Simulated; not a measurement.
## Calculated with an electronic-structure code: CdP2, vacancy hop by nudged elastic band

The input file (plane waves):

```yaml
crystal:
  lattice:
    - [10.03690393, 0.0, 0.0]
    - [0.0, 5.4827855, 0.0]
    - [0.0, 0.0, 10.48501622]
  atoms:
    - { symbol: P, position: [0.99004785, 0.26874555, 0.46582124] }
    - { symbol: P, position: [0.00778715, 0.73365984, 0.21773854] }
    - { symbol: P, position: [0.50697217, 0.7676001, 0.21627311] }
    - { symbol: P, position: [0.49304436, 0.22232169, 0.46747921] }
    - { symbol: P, position: [0.11808713, 0.43794055, 0.29113025] }
    - { symbol: P, position: [0.37955183, 0.94406155, 0.04397009] }
    - { symbol: P, position: [0.62130595, 0.05327874, 0.29246023] }
    - { symbol: Cd, position: [0.1521856, 0.09696012, 0.13298721] }
    - { symbol: Cd, position: [0.84510621, 0.90073771, 0.38126865] }
    - { symbol: Cd, position: [0.3454606, 0.59666141, 0.37987103] }
    - { symbol: Cd, position: [0.65340595, 0.39803886, 0.13170718] }
    - { symbol: P, position: [0.99027916, 0.26669416, 0.96433734] }
    - { symbol: P, position: [0.00916291, 0.73273879, 0.71349553] }
    - { symbol: P, position: [0.50396742, 0.7728368, 0.71681652] }
    - { symbol: P, position: [0.4941465, 0.22719293, 0.96603514] }
    - { symbol: P, position: [0.12054574, 0.44669913, 0.79173748] }
    - { symbol: P, position: [0.88308168, 0.55830938, 0.54112213] }
    - { symbol: P, position: [0.38188022, 0.94624196, 0.54277433] }
    - { symbol: P, position: [0.61914315, 0.05075341, 0.7931365] }
    - { symbol: Cd, position: [0.15462336, 0.09909616, 0.62905829] }
    - { symbol: Cd, position: [0.84738496, 0.89645982, 0.88232117] }
    - { symbol: Cd, position: [0.34848308, 0.59933353, 0.87828641] }
    - { symbol: Cd, position: [0.65527127, 0.39567312, 0.62832935] }
kpoints:
  mp_grid: { grid: [2, 3, 2] }
magnetization:
  spin_polarized: false
scf:
  occupations: { method: fermi_dirac, width: 0.05 }
hamiltonian:
  pseudopotentials: { kind: paw }
  xc: pbe
basis:
  ecutwfc: 420
neb:
  images: 3
  relax_end_points: true
  climbing: true
  f_tol: 0.05
  max_iterations: 40
  order_check: false
  final_atoms:
    - { symbol: P, position: [0.99004785, 0.26874555, 0.46582124] }
    - { symbol: P, position: [-0.12246869, 0.56063173, 0.04058875] }
    - { symbol: P, position: [0.50697217, 0.7676001, 0.21627311] }
    - { symbol: P, position: [0.49304436, 0.22232169, 0.46747921] }
    - { symbol: P, position: [0.11808713, 0.43794055, 0.29113025] }
    - { symbol: P, position: [0.37955183, 0.94406155, 0.04397009] }
    - { symbol: P, position: [0.62130595, 0.05327874, 0.29246023] }
    - { symbol: Cd, position: [0.1521856, 0.09696012, 0.13298721] }
    - { symbol: Cd, position: [0.84510621, 0.90073771, 0.38126865] }
    - { symbol: Cd, position: [0.3454606, 0.59666141, 0.37987103] }
    - { symbol: Cd, position: [0.65340595, 0.39803886, 0.13170718] }
    - { symbol: P, position: [0.99027916, 0.26669416, 0.96433734] }
    - { symbol: P, position: [0.00916291, 0.73273879, 0.71349553] }
    - { symbol: P, position: [0.50396742, 0.7728368, 0.71681652] }
    - { symbol: P, position: [0.4941465, 0.22719293, 0.96603514] }
    - { symbol: P, position: [0.12054574, 0.44669913, 0.79173748] }
    - { symbol: P, position: [0.88308168, 0.55830938, 0.54112213] }
    - { symbol: P, position: [0.38188022, 0.94624196, 0.54277433] }
    - { symbol: P, position: [0.61914315, 0.05075341, 0.7931365] }
    - { symbol: Cd, position: [0.15462336, 0.09909616, 0.62905829] }
    - { symbol: Cd, position: [0.84738496, 0.89645982, 0.88232117] }
    - { symbol: Cd, position: [0.34848308, 0.59933353, 0.87828641] }
    - { symbol: Cd, position: [0.65527127, 0.39567312, 0.62832935] }
```

Run with:

```bash
dft run input.yaml --threads 4 --pin off --max-ram 8192MiB --backend cpu --events-out ev --progress --plain --runs-dir out
```

Origin of the cell: a database entry, scaled a little.

The cell is 1×1×2 cells of CdP2 with one P taken out; atom 2 (P) hops into the empty site, 2.46 Å away before the end points are relaxed. All atoms were shaken by about 0.02 Å first.

Output (shortened):

```
Warning: neb: disabling space-group detection — the band's intermediate images generally break the endpoint symmetry, so no spatial operation reduces the k-mesh or symmetrises the density, ex […]
Pseudopotentials: kind: paw
Pseudopotential: P, paw, valence charge 5, recommended cutoff 420 eV (normal), P.paw
Pseudopotential: Cd, paw, valence charge 20, recommended cutoff 420 eV (normal), Cd.paw
Functional definition: PBE
  exchange = pbe_x(kappa = kappa, mu = beta*pi^2/3)
  correlation = pbe_c(beta = beta)
parallel-image band execution: 3 concurrent image workers
NEB image 0
Crystal: 23 atoms, lattice volume = 576.992 Å³
Basis set: ecut = 420 eV, 11269 PW (Γ), exchange–correlation on 144×80×144 points (8 copies of the dense FFT grid, shifted against one another)
Bands: 141, of which v1, the nominal top of the filled ones, is band 118 counted from 1 (117 counted from 0)
[… 6 lines left out …]
Initial density: superposition of atomic densities (neutral atoms: chi_scale 0, normalization atom), corrected by the library's trained network
Functional: x = pbe(κ = 0.804, μ = 0.219515), c = pbe(β = 0.066725)
SCF iter   1: F=—  HF=-77370.444749 eV  Δρ=3.07e-3  dr2=1.57e-1  defer=45
SCF iter   2: F=—  HF=-77370.425942 eV  Δρ=2.02e-3  dr2=6.79e-2  defer=105
SCF iter   3: F=—  HF=-77370.413834 eV  Δρ=1.08e-3  dr2=2.28e-2  defer=105
[… 6 lines left out …]
SCF iter  10: F=—  HF=-77370.409754 eV  Δρ=1.20e-5  dr2=1.58e-6  defer=105
SCF iter  11: F=—  HF=-77370.409754 eV  Δρ=5.32e-6  dr2=3.36e-7  defer=105
SCF iter  12: F=-77370.409754 eV  HF=-77370.409754 eV  Δρ=1.97e-6  dr2=6.85e-8
NEB iter   1: max|band force component| = 8.552e-1 eV/Å  barrier→ = 0.7401 eV  barrier← = 0.9899 eV  Δτ_max = 0.2000 Å  (61 SCF iters)
NEB iter   2: max|band force component| = 4.993e-1 eV/Å  barrier→ = 0.4364 eV  barrier← = 0.6861 eV  CI = image 2  Δτ_max = 0.1962 Å  (36 SCF iters)
NEB iter   3: max|band force component| = 1.573e-1 eV/Å  barrier→ = 0.3508 eV  barrier← = 0.6006 eV  CI = image 2  Δτ_max = 0.0717 Å  (32 SCF iters)
NEB iter   4: max|band force component| = 1.106e-1 eV/Å  barrier→ = 0.3315 eV  barrier← = 0.5813 eV  CI = image 2  Δτ_max = 0.0869 Å  (28 SCF iters)
NEB iter   5: max|band force component| = 4.057e-2 eV/Å  barrier→ = 0.3226 eV  barrier← = 0.5724 eV  CI = image 2  Δτ_max = 0.0250 Å  (28 SCF iters)
NEB iter   6: max|band force component| = 5.583e-2 eV/Å  barrier→ = 0.3208 eV  barrier← = 0.5706 eV  CI = image 2  Δτ_max = 0.0407 Å  (7 SCF iters)
NEB iter   7: max|band force component| = 3.079e-2 eV/Å  barrier→ = 0.3202 eV  barrier← = 0.5699 eV  CI = image 2  Δτ_max = 0.0000 Å  (25 SCF iters)
--- NEB band (5 images, 7 band iterations, 217 SCF iterations, 147 more in tests of the images' electronic states and relaxations of end points) ---
  forward barrier  = 0.320176 eV
  backward barrier = 0.569943 eV
  lagrangian_above_aufbau_ev (what the smearing adds, to first order; not taken off the barriers): saddle image -0.027853 eV, end points -0.022938 and -0.038272 eV
  climbing image's point = of an order that was not read
  energies are F+E_penalty+E_count in eV, relative to image 0
  image     s (Å)  Δ vs image 0  max|band force component| (eV/Å)
      0    0.0000      0.000000                                 —
      1    0.6835      0.120067                          3.079e-2
  *   2    1.3667      0.320176                          2.764e-2
      3    2.1306     -0.046166                          1.422e-2
      4    2.8946     -0.249767                                 —
```

The converged band:

| image | path over all atoms (Å) | ΔF (eV) | P x | y | z (Å) |
| --- | --- | --- | --- | --- | --- |
| 0 | 0.00 | 0.000 | 0.02 | 3.78 | 2.00 |
| 1 | 0.68 | 0.120 | -0.27 | 3.55 | 1.79 |
| 2 | 1.37 | 0.320 | -0.52 | 3.22 | 1.42 |
| 3 | 2.13 | -0.046 | -0.84 | 3.20 | 0.93 |
| 4 | 2.89 | -0.250 | -1.13 | 3.04 | 0.63 |

Highest image (2), forces in eV/Å:

```xyz
23
Lattice="10.037 0.000 0.000 0.000 5.483 0.000 0.000 0.000 10.485" Properties=species:S:1:pos:R:3:forces:R:3 pbc="T T T" image=2
P     9.990    1.460    4.728   -0.004   -0.008    0.010
P    -0.520    3.223    1.418   -0.002    0.027   -0.020
P     5.134    4.236    2.146    0.007   -0.014    0.002
P     4.885    1.247    4.731   -0.002   -0.005    0.005
P     0.951    2.394    2.998    0.008    0.001    0.004
P     3.893    5.163    0.550   -0.002   -0.007    0.009
P     6.226    0.333    3.186   -0.003    0.001    0.001
Cd    1.520    0.423    1.307    0.003    0.005    0.007
Cd    8.504    4.892    4.031    0.008    0.005   -0.001
Cd    3.345    3.292    3.857    0.005    0.002    0.002
Cd    6.875    2.304    1.492   -0.026   -0.009    0.009
P     9.885    1.666   10.191    0.008   -0.023   -0.014
P     0.076    3.940    7.399   -0.010   -0.002    0.012
P     5.048    4.257    7.375   -0.006    0.004   -0.005
P     5.074    1.282   10.090   -0.007    0.010   -0.007
P     1.164    2.379    8.531   -0.002    0.004    0.003
P     8.842    3.018    5.810   -0.002   -0.006   -0.002
P     3.769    5.140    5.760    0.012    0.003   -0.004
P     6.197    0.334    8.406    0.004   -0.005    0.001
Cd    1.517    0.558    6.637   -0.002    0.002   -0.002
Cd    8.575    5.102    9.144    0.011    0.009    0.001
Cd    3.520    3.251    9.243   -0.003    0.004   -0.003
Cd    6.498    2.202    6.576    0.005    0.001   -0.008
```

Barrier of this path: 0.32 eV forwards, 0.57 eV backwards, after 7 band iterations.

Caveats: no moments, though an odd count or open d shells may carry them; the k mesh is coarse if the cell is a metal; a small cell with a neutral vacancy and no spin, whose shape can make like sites unlike; the cell is held at a rescaled volume, and strain moves barriers; the hop was drawn among near neighbours and need not be the easiest path; few images and a loose tolerance, and neither the top nor the ends were tested for their order; another atom moves far along the path.

Time: 14 min on 4 threads of Arm Neoverse V1, with other jobs on the host, peak memory 3.2 GiB, from the program's own first density.
